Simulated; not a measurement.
A relaxation computed with an electronic-structure code, from input to last step.

```yaml
crystal:
  lattice:
    - [4.8002654675, 0.0, 0.0]
    - [0.0, 4.8002654675, 0.0]
    - [0.0, 0.0, 2.7429923624]
  atoms:
    - { symbol: Ta, position: [0.0, 0.0, 0.5] }
    - { symbol: Ta, position: [0.5, 0.5, 0.0] }
    - { symbol: O, position: [0.7158494597, 0.2841505403, 0.5] }
    - { symbol: O, position: [0.2841505403, 0.7158494597, 0.5] }
    - { symbol: O, position: [0.2158494597, 0.2158494597, 0.0] }
    - { symbol: O, position: [0.7841505403, 0.7841505403, 0.0] }
basis:
  ecutwfc: 420
kpoints:
  mp_grid: { grid: [8, 8, 12] }
hamiltonian:
  xc: pbe
scf:
  occupations: { method: gaussian, width: 0.1 }
output:
  forces: true
  stress: true
  eigenvalues: true
relax:
  adjacent_minimum: "off"
  f_tol: 0.01
  max_steps: 30
  cell: { stress_tol: 0.1, fix: [volume] }
```

```bash
dft run input.yaml --threads 1 --pin off --max-ram 2560MiB --backend cpu --events-out ev --progress --plain --runs-dir out
```

Level of theory: DFT PBE, scalar-relativistic, plane waves, PAW.

The volume is held at 0.88 times that of the relaxed cell.

Of 5 frames 4 are shown, positions in Å and forces in eV/Å; the SCF threshold varies from step to step. Steps run on the plane waves of an earlier cell, with a Pulay correction in the pressure. The basis is chosen afresh for the last frame, the zero of the energies, and at times for earlier ones too; energy and pressure step there, also at an unchanged geometry.

```xyz
6
Lattice="4.8003 0.0000 0.0000 0.0000 4.8003 0.0000 0.0000 0.0000 2.7430" Properties=species:S:1:pos:R:3:forces:R:3 pbc="T T T" step=1 free_energy_over_end_meV_per_atom=0.09 pressure_GPa=43.11
Ta    0.0000    0.0000    1.3715    0.0000    0.0000    0.0000
Ta    2.4001    2.4001    0.0000    0.0000    0.0000    0.0000
O     3.4363    1.3640    1.3715    0.0409   -0.0409    0.0000
O     1.3640    3.4363    1.3715   -0.0409    0.0409    0.0000
O     1.0361    1.0361    0.0000    0.0409    0.0409    0.0000
O     3.7641    3.7641    0.0000   -0.0409   -0.0409    0.0000
6
Lattice="4.8041 0.0000 0.0000 0.0000 4.8041 0.0000 0.0000 0.0000 2.7386" Properties=species:S:1:pos:R:3:forces:R:3 pbc="T T T" step=2 free_energy_over_end_meV_per_atom=0.01 pressure_GPa=43.06
Ta    0.0000    0.0000    1.3693    0.0000    0.0000    0.0000
Ta    2.4020    2.4020    0.0000    0.0000    0.0000    0.0000
O     3.4405    1.3636    1.3693    0.0256   -0.0256    0.0000
O     1.3636    3.4405    1.3693   -0.0256    0.0256    0.0000
O     1.0385    1.0385    0.0000    0.0256    0.0256    0.0000
O     3.7656    3.7656    0.0000   -0.0256   -0.0256    0.0000
6
Lattice="4.8041 0.0000 0.0000 0.0000 4.8041 0.0000 0.0000 0.0000 2.7386" Properties=species:S:1:pos:R:3:forces:R:3 pbc="T T T" step=3 free_energy_over_end_meV_per_atom=0.01 pressure_GPa=43.03
Ta    0.0000    0.0000    1.3693    0.0000    0.0000    0.0000
Ta    2.4020    2.4020    0.0000    0.0000    0.0000    0.0000
O     3.4421    1.3620    1.3693   -0.0233    0.0233    0.0000
O     1.3620    3.4421    1.3693    0.0233   -0.0233    0.0000
O     1.0401    1.0401    0.0000   -0.0233   -0.0233    0.0000
O     3.7640    3.7640    0.0000    0.0233    0.0233    0.0000
6
Lattice="4.8050 0.0000 0.0000 0.0000 4.8050 0.0000 0.0000 0.0000 2.7375" Properties=species:S:1:pos:R:3:forces:R:3 pbc="T T T" step=5 free_energy_over_end_meV_per_atom=0.00 pressure_GPa=43.03
Ta    0.0000    0.0000    1.3688    0.0000    0.0000    0.0000
Ta    2.4025    2.4025    0.0000    0.0000    0.0000    0.0000
O     3.4423    1.3627    1.3688    0.0000    0.0000    0.0000
O     1.3627    3.4423    1.3688    0.0000    0.0000    0.0000
O     1.0398    1.0398    0.0000    0.0000    0.0000    0.0000
O     3.7653    3.7653    0.0000    0.0000    0.0000    0.0000
```

The run took 57 s on 1 thread of Arm Neoverse V1 (shared host), peak memory 0.44 GiB.

Spin–orbit coupling is left out, which can shift energies with elements as heavy as these.